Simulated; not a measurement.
Crystal: TiP.

```
Ti P
1.0
     4.23391    0.00000    0.00000
    -2.11696    3.66667    0.00000
     0.00000    0.00000    4.87092
Ti P
2 2
Cartesian
  0.0000 2.4444 1.2177
  2.1170 1.2222 3.6532
  2.1170 1.2222 1.2177
  0.0000 2.4444 3.6532
```

The cell comes from a database or a generator and needn't be the stable form of this composition.

Program: an electronic-structure code. Alike in all runs: potentials or basis built-in PAW; no spin polarisation; cell as given; smearing fermi-dirac 0.05 eV. Hardware: 2 threads of Intel(R) Xeon(R) Processor @ 2.50GHz (Skylake/Cascade Lake), with other jobs on the host.

Question: Order these runs on this cell by their wall time, lowest first.
A. task band structure; level PBEsol; k mesh 4 × 4 × 3; cutoff (eV) 420; points for each segment of the path 14; mesh quality coarse
B. task projected density of states; level PBEsol+U; U Ti d U = 5 eV; k mesh 7 × 7 × 6; cutoff (eV) 420; hubbard projectors ortho-atomic (the default); double counting fll (the default); mesh quality not flagged
C. task band structure; level HSE06; k mesh 4 × 4 × 3; cutoff (eV) 420; points for each segment of the path 4; mesh quality coarse
D. task single point; level r2SCAN0; k mesh 4 × 4 × 3; cutoff (eV) 500; mesh quality coarse

Answer: A (6.4 s), B (15 s), D (65 s), C (360 s).

Caveats: some runs use coarse meshes; U without spin polarisation on a metal has little footing (some runs); the U is typed as a test and isn't derived for this compound (some runs).

Not every run made on this cell is shown here.
